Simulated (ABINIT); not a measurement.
# TiAs (P6_3/mmc) in ABINIT: relaxation of cell and atoms with r2SCAN

Aim: the relaxation of cell and atoms of TiAs with r2SCAN.

Everything below comes from runs of ABINIT 10.8.3 (patched build). Logs are shortened: lines on timing, memory, paths and dates and some standing lists are left out, and cuts for length are marked. The log counts tension as positive stress, the text compression.

## (1) The structure

It takes space group P6_3/mmc (No. 194, hexagonal). Conventional cell: a = 3.680 Å, b = 3.680 Å, c = 6.024 Å, α = 90.00°, β = 90.00°, γ = 120.00°. As (site symmetry -6m2) is surrounded by 6 Ti at 2.60 Å. Ti (site symmetry -3m) has 6 As at 2.60 Å as nearest neighbours.

The cell is a database's computed one.

## (2) Relaxation of cell and atoms, r2SCAN

run.abi reads:

```
# Pseudopotentials
pp_dirpath "./"
pseudos "As.GGA_PBE-JTH.xml, Ti.GGA_PBE-JTH.xml"

# Structure
acell 3.6801875022 3.6801875022 6.02366704 Angstrom
rprim
     1.0000000000     0.0000000000     0.0000000000
    -0.5000000000     0.8660254038     0.0000000000
     0.0000000000     0.0000000000     1.0000000000
ntypat 2
znucl 33 22
natom 4
typat 1 1 2 2
xred
     0.3333333333     0.6666666667     0.2500000000
     0.6666666667     0.3333333333     0.7500000000
     0.0000000000     0.0000000000     0.0000000000
     0.0000000000     0.0000000000     0.5000000000
chkprim 0
chksymtnons 0
tolsym 1.0e-6

# Plane-wave basis
ecut 18.0
pawecutdg 36.0

# k points
kptopt 1
ngkpt 7 7 4
nshiftk 1
shiftk 0.0 0.0 0.0

# Exchange and correlation
ixc -497498
usekden 1
pawxcdev 0

# Bands and occupations
nband 33
occopt 3
tsmear 0.00183747

# SCF cycle
nstep 100
tolvrs 1.0e-7

# Output
iomode 3
prtwf 0
prtden 0
prteig 0
prtebands 0
enunit 2
prtvol 2

# Relaxation
ionmov 2
ntime 60
tolmxf 0.0001
optcell 2
dilatmx 1.08
ecutsm 0.5
```

Potentials or basis: JTH PAW PBE v2.0.

Run with:

```sh
$ mpirun --bind-to none -np 4 abinit run.abi > log 2>&1
```

run.abo:

```text
.Version 10.8.3 of ABINIT
 Symmetries : space group P6_3/m m c (#194); Bravais hP (primitive hexag.)
================================================================================
 Values of the parameters that define the memory need of the present run
     intxc =       0    ionmov =       2      iscf =      17    lmnmax =      18
     lnmax =       6     mgfft =      48  mpssoang =       3    mqgrid =    3321
     natom =       4  nloc_mem =       2    nspden =       1   nspinor =       1
    nsppol =       1      nsym =      24    n1xccc =       1    ntypat =       2
    occopt =       3   xclevel =       2
       mpw =        2206          nfft =       43200          nkpt =          24
Pmy_natom=         1
 PAW method is used; the additional fine FFT grid is defined by:
   mgfftf=        72    nfftf =    145800
================================================================================
================================================================================

--------------------------------------------------------------------------------
------------- Echo of variables that govern the present computation ------------
--------------------------------------------------------------------------------
 -outvars: echo values of preprocessed input variables --------
            acell      6.9545464711E+00  6.9545464711E+00  1.1383080979E+01 Bohr
              amu      7.49215900E+01  4.78800000E+01
          chkprim           0
      chksymtnons           0
          dilatmx      1.08000000E+00
             ecut      1.80000000E+01 Hartree
           ecutsm      5.00000000E-01 Hartree
           enunit           2
           ionmov           2
              ixc     -497498
         kptrlatt        7    0    0      0    7    0      0    0    4
          kptrlen      4.55323239E+01
            natom           4
            nband          33
            ngfft          30      30      48
          ngfftdg          45      45      72
             nkpt          24
            nstep         100
             nsym          24
            ntime          60
           ntypat           2
           occopt           3
          optcell           2
        pawecutdg      3.60000000E+01 Hartree
         pawxcdev           0
           prtden           0
        prtebands           0
           prteig           0
          prtkden           1
           prtvol           2
            prtwf           0
            rprim      1.0000000000E+00  0.0000000000E+00  0.0000000000E+00
                      -5.0000000000E-01  8.6602540380E-01  0.0000000000E+00
                       0.0000000000E+00  0.0000000000E+00  1.0000000000E+00
          spgroup         194
           tolmxf      1.00000000E-04
           tolsym      1.00000000E-06
           tolvrs      1.00000000E-07
           tsmear      1.83747000E-03 Hartree
            typat      1  1  2  2
          usekden           1
           useylm           1
           xangst     -2.8930166781E-16  2.1247572451E+00  1.5059167600E+00
                       1.8400937511E+00  1.0623786226E+00  4.5177502800E+00
                      -1.0214572250E-16 -1.7692158114E-16  0.0000000000E+00
                      -1.0214572250E-16 -1.7692158114E-16  3.0118335200E+00
            xcart     -5.4670091993E-16  4.0152092773E+00  2.8457702448E+00
                       3.4772732356E+00  2.0076046386E+00  8.5373107344E+00
                      -1.9302744045E-16 -3.3433333412E-16  0.0000000000E+00
                      -1.9302744045E-16 -3.3433333412E-16  5.6915404896E+00
             xred      3.3333333333E-01  6.6666666667E-01  2.5000000000E-01
                       6.6666666667E-01  3.3333333333E-01  7.5000000000E-01
                      -5.5511151231E-17 -5.5511151231E-17  0.0000000000E+00
                      -5.5511151231E-17 -5.5511151231E-17  5.0000000000E-01
            znucl       33.00000   22.00000

[... 971 lines left out ...]
   0.35386
      occupation numbers for kpt#   1
   2.00000    2.00000    2.00000    2.00000    2.00000    2.00000    2.00000    2.00000
   2.00000    2.00000    2.00000    2.00000    2.00000    2.00000    2.00000    2.00000
   2.00000    2.00000    2.00000    2.00000    2.00000    2.00000    2.00000    2.00000
   1.86490    1.86490    1.83043    1.83043    0.00032    0.00000    0.00000    0.00000
   0.00000
 kpt#   2, nband= 33, wtk=  0.03061, kpt=  0.1429  0.0000  0.0000 (reduced coord)
  -1.90412   -1.90318   -1.03841   -1.03827   -1.03774   -1.03765   -1.03765   -1.03764
  -1.03738   -1.03723   -1.03711   -1.03701   -0.99433   -0.99388   -0.99314   -0.99314
  -0.99261   -0.98352   -0.19269   -0.12172    0.07176    0.17237    0.18539    0.22465
   0.24692    0.25786    0.26453    0.30020    0.33287    0.33557    0.34976    0.35305
[... 256 lines left out ...]
   2.00000    2.00000    2.00000    2.00000    2.00000    2.00000    2.00000    2.00000
   2.00000    2.00000    1.80080    1.80080    0.00000    0.00000    0.00000    0.00000
   0.00000
 kpt#  24, nband= 33, wtk=  0.03061, kpt=  0.2857  0.2857  0.5000 (reduced coord)
  -1.90348   -1.90348   -1.03846   -1.03846   -1.03813   -1.03813   -1.03716   -1.03716
  -1.03710   -1.03710   -1.03698   -1.03698   -0.99571   -0.99571   -0.99461   -0.99461
  -0.98734   -0.98734   -0.11805   -0.11805    0.10689    0.10689    0.15303    0.15303
   0.18505    0.18505    0.30326    0.30326    0.34005    0.34005    0.35433    0.35433
   0.37906
      occupation numbers for kpt#  24
   2.00000    2.00000    2.00000    2.00000    2.00000    2.00000    2.00000    2.00000
   2.00000    2.00000    2.00000    2.00000    2.00000    2.00000    2.00000    2.00000
   2.00000    2.00000    2.00000    2.00000    2.00000    2.00000    2.00000    2.00000
   2.00000    2.00000    0.07521    0.07521    0.00000    0.00000    0.00000    0.00000
   0.00000
 Fermi (or HOMO) energy (eV) =   8.08996   Average Vxc (eV)= -11.46136
 Eigenvalues (   eV  ) for nkpt=  24  k points:
 kpt#   1, nband= 33, wtk=  0.00510, kpt=  0.0000  0.0000  0.0000 (reduced coord)
 -51.81482  -51.78919  -28.25305  -28.25305  -28.23865  -28.23865  -28.23713  -28.23713
 -28.22781  -28.22554  -28.21957  -28.21957  -27.03924  -27.03924  -27.03165  -27.01023
 -27.01023  -26.76783   -5.51525   -3.35622    1.61814    4.99529    4.99529    6.58279
   7.95871    7.95871    7.97101    7.97101    8.52626    8.83635    8.83635    9.62914
   9.62914
 kpt#   2, nband= 33, wtk=  0.03061, kpt=  0.1429  0.0000  0.0000 (reduced coord)
 -51.81379  -51.78827  -28.25661  -28.25283  -28.23834  -28.23598  -28.23589  -28.23555
 -28.22848  -28.22448  -28.22113  -28.21853  -27.05701  -27.04497  -27.02474  -27.02469
 -27.01040  -26.76282   -5.24349   -3.31223    1.95259    4.69050    5.04462    6.11299
   6.71909    7.01665    7.19810    8.16896    9.05774    9.13120    9.51736    9.60703
  10.38879
 kpt#   3, nband= 33, wtk=  0.03061, kpt=  0.2857  0.0000  0.0000 (reduced coord)
 -51.81147  -51.78619  -28.26356  -28.25475  -28.23849  -28.23445  -28.23279  -28.22975
 -28.22848  -28.22213  -28.22124  -28.21619  -27.09713  -27.05790  -27.05726  -27.01080
 -27.00926  -26.75151   -4.51113   -3.21797    2.85447    3.69595    4.47346    5.06147
   5.57354    6.57383    6.77156    8.65438    8.93700    9.37934    9.58934    9.67175
[... 112 lines left out ...]
 -26.87336  -26.87336   -3.54857   -3.54857    2.87262    2.87262    5.03699    5.03699
   5.27860    5.27860    7.93943    7.93943    9.00435    9.00435    9.82745    9.82745
  10.69875
 kpt#  23, nband= 33, wtk=  0.03061, kpt=  0.4286  0.1429  0.5000 (reduced coord)
 -51.79660  -51.79660  -28.25640  -28.25640  -28.24986  -28.24986  -28.22362  -28.22362
 -28.22096  -28.22096  -28.21696  -28.21696  -27.10523  -27.10523  -27.05007  -27.05007
 -26.86805  -26.86805   -3.26697   -3.26697    2.52047    2.52047    4.87168    4.87168
   5.11221    5.11221    7.97988    7.97988    9.45047    9.45047    9.58766    9.58766
  10.56296
 kpt#  24, nband= 33, wtk=  0.03061, kpt=  0.2857  0.2857  0.5000 (reduced coord)
 -51.79638  -51.79638  -28.25783  -28.25783  -28.24889  -28.24889  -28.22244  -28.22244
 -28.22085  -28.22085  -28.21766  -28.21766  -27.09464  -27.09464  -27.06467  -27.06467
 -26.86683  -26.86683   -3.21242   -3.21242    2.90866    2.90866    4.16422    4.16422
   5.03538    5.03538    8.25208    8.25208    9.25330    9.25330    9.64168    9.64168
  10.31479
 Total charge density [el/Bohr^3]
)     Maximum=    3.8840E+00  at reduced coord.    0.6667    0.3333    0.7500
)Next maximum=    3.8840E+00  at reduced coord.    0.3333    0.6667    0.2500
)     Minimum=    7.6337E-03  at reduced coord.    0.6667    0.3333    0.2222
)Next minimum=    7.6337E-03  at reduced coord.    0.6667    0.3333    0.2778
   Integrated=    5.4000E+01

--- !EnergyTerms
iteration_state     : {dtset: 1, itime: 6, icycle: 1, }
comment             : Components of total free energy in Hartree
kinetic             :  2.35142317959857E+01
hartree             :  8.50312014441632E+01
xc                  : -1.03482088795220E+01
Ewald energy        : -2.11806700090160E+02
psp_core            :  1.12142874353907E+01
local_psp           : -2.38231153345389E+02
PAW spherical_terms :  1.73704387615973E+01
internal            : -3.23255902877934E+02
'-kT*entropy'       : -6.65572575963575E-04
total_energy        : -3.23256568450510E+02
total_energy_eV     : -8.79625934065722E+03
...

--- !EnergyTermsDC
iteration_state     : {dtset: 1, itime: 6, icycle: 1, }
comment             : '"Double-counting" decomposition of free energy'
band_energy         : -3.82654957747883E+01
Ewald energy        : -2.11806700090160E+02
psp_core            :  1.12142874353907E+01
xc_dc               : -8.23487158700296E+01
PAW spherical_terms : -2.04933863077414E+00
internal            : -3.23255962930362E+02
'-kT*entropy'       : -6.65572575963575E-04
total_energy_dc     : -3.23256628502938E+02
total_energy_dc_eV  : -8.79626097476703E+03
...

--- !EnergyTermsWithPAWCore
iteration_state     : {dtset: 1, itime: 6, icycle: 1, }
comment             : 'Components of total free energy, including PAW core contributions'
Total energy        : -6.23070136343281E+03
Total energy DC     : -6.23070142348524E+03
Total energy (eV)   : -1.69546021383731E+05
Total energy DC (eV): -1.69546023017840E+05
...

 Cartesian components of stress tensor (hartree/bohr^3)
  sigma(1 1)= -6.78495604E-07  sigma(3 2)=  0.00000000E+00
  sigma(2 2)= -6.78496459E-07  sigma(3 1)=  0.00000000E+00
  sigma(3 3)= -4.94776934E-07  sigma(2 1)=  0.00000000E+00

-Cartesian components of stress tensor (GPa)         [Pressure=  1.8160E-02 GPa]
- sigma(1 1)= -1.99620299E-02  sigma(3 2)=  0.00000000E+00
- sigma(2 2)= -1.99620550E-02  sigma(3 1)=  0.00000000E+00
- sigma(3 3)= -1.45568400E-02  sigma(2 1)=  0.00000000E+00

== END DATASET(S) ==============================================================
================================================================================

 -outvars: echo values of variables after computation  --------
            acell      6.8765149147E+00  6.8765149148E+00  1.1507070782E+01 Bohr
           etotal     -3.2325662850E+02
            fcart      7.0482816685E-28  7.6865071573E-28 -2.2851483237E-32
                      -8.6145664837E-28 -8.5908021170E-28  6.8554449711E-32
                       7.8314240761E-29  4.5214747984E-29 -2.2851483237E-32
                       7.8314240761E-29  4.5214747984E-29 -2.2851483237E-32
            rprim      1.0000000000E+00  0.0000000000E+00  0.0000000000E+00
                      -4.9999999999E-01  8.6602540379E-01  0.0000000000E+00
                       0.0000000000E+00  0.0000000000E+00  1.0000000000E+00
           strten     -6.7849560424E-07 -6.7849645946E-07 -4.9477693418E-07
                       0.0000000000E+00  0.0000000000E+00  0.0000000000E+00
           xangst     -2.0332705339E-16  2.1009169968E+00  1.5223199044E+00
                       1.8194474904E+00  1.0504584984E+00  4.5669597133E+00
                      -1.0099962480E-16 -1.7493648170E-16  3.4885599333E-32
                      -1.0099962480E-16 -1.7493648170E-16  3.0446398089E+00
             xred      3.3333333333E-01  6.6666666667E-01  2.5000000000E-01
                       6.6666666667E-01  3.3333333333E-01  7.5000000000E-01
                      -5.5511151231E-17 -5.5511151231E-17  5.7290191161E-33
                      -5.5511151231E-17 -5.5511151231E-17  5.0000000000E-01
 Calculation completed.
```

It took 2.2 min on 4 MPI ranks of AMD EPYC 9R45 (Zen 5), shared host; peak memory 0.64 GiB.

Results:

```
Free energy                                           : -8796.2610 eV
Relaxed volume                                        : 17.46 Å³/atom
Relaxed cell                                          : a = 3.639 Å, b = 3.639 Å, c = 6.089 Å, α = 90.00°, β = 90.00°, γ = 120.00°
Space group after relaxing (to 0.05 Å)                : P6_3/mmc (No. 194)
Energy gained by relaxing                             : 0.4 meV/atom
Ionic steps                                           : 6
Pressure after relaxing                               : 0.0 GPa
Band gap on the k mesh                                : none (metal or under the smearing width)
Valence electrons inside the program's atomic spheres : As 12.81; Ti 10.15
```

The path:
| step | energy change (eV) | largest force (eV/Å) | pressure (GPa) | volume (Å³) |
| --- | --- | --- | --- | --- |
| 1 | 0.0000 | 0.0000 | -1.11 | 70.65 |
| 2 | -0.0020 | 0.0000 | -0.74 | 70.41 |
| 3 | 0.0030 | 0.0000 | 0.78 | 69.53 |
| 4 | 0.0017 | 0.0000 | 0.55 | 69.64 |
| 5 | -0.0033 | 0.0000 | -0.06 | 69.87 |
| 6 | -0.0017 | 0.0000 | 0.02 | 69.83 |

Final structure:
```cif
data_structure
_symmetry_space_group_name_H-M 'P 1'
_symmetry_Int_Tables_number 1
_cell_length_a 3.6389
_cell_length_b 3.6389
_cell_length_c 6.0893
_cell_angle_alpha 90.000
_cell_angle_beta 90.000
_cell_angle_gamma 120.000
_cell_volume 69.83
loop_
_atom_site_label
_atom_site_type_symbol
_atom_site_fract_x
_atom_site_fract_y
_atom_site_fract_z
_atom_site_occupancy
As1 As 0.33333 0.66667 0.25000 1
As2 As 0.66667 0.33333 0.75000 1
Ti1 Ti 0.00000 0.00000 0.00000 1
Ti2 Ti 0.00000 0.00000 0.50000 1
```

Levels at points of the mesh, in eV from the Fermi level:
```tsv
k point	band 23	band 24	band 25	band 26	band 27	band 28	band 29	band 30	band 31	band 32
(0.00, 0.00, 0.00)	-3.09	-1.51	-0.13	-0.13	-0.12	-0.12	0.44	0.75	0.75	1.54
(0.00, 0.00, 0.50)	-2.18	-2.18	-2.18	-2.18	0.46	0.46	0.46	0.46	0.99	0.99
```

Caveat: totals of a meta-GGA on PAW files have another zero than those of a GGA; the PAW data sets were made with another functional, which shifts forces and pressure a little.
